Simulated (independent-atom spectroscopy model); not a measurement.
## NiSbSe: microprobe k-ratios

Material: NiSbSe, density 7.641 g/cm³ (from a cell in the Crystallography Open Database). k-ratios are calculated against notional pure-element standards by Monte Carlo with 8000 tracks; absorption is included, secondary fluorescence is not, and H to Be give no line.

Beam 15 keV at normal incidence, take-off angle 52.5°.

```
 line  mass share (%)  k-ratio  k / mass fraction  escaping fraction  mean depth (nm)
Ni Kα            22.6    0.253               1.12               0.97              160
Sb Lα            46.9    0.434               0.92               0.91              210
Se Lα            30.4    0.198               0.65               0.51              240
```

Run: 0.71 s of CPU time on 1 thread of Intel(R) Xeon(R) Processor @ 2.60GHz (shared host), peak memory 0.87 GiB. The time includes the standards where they had not yet been cached.
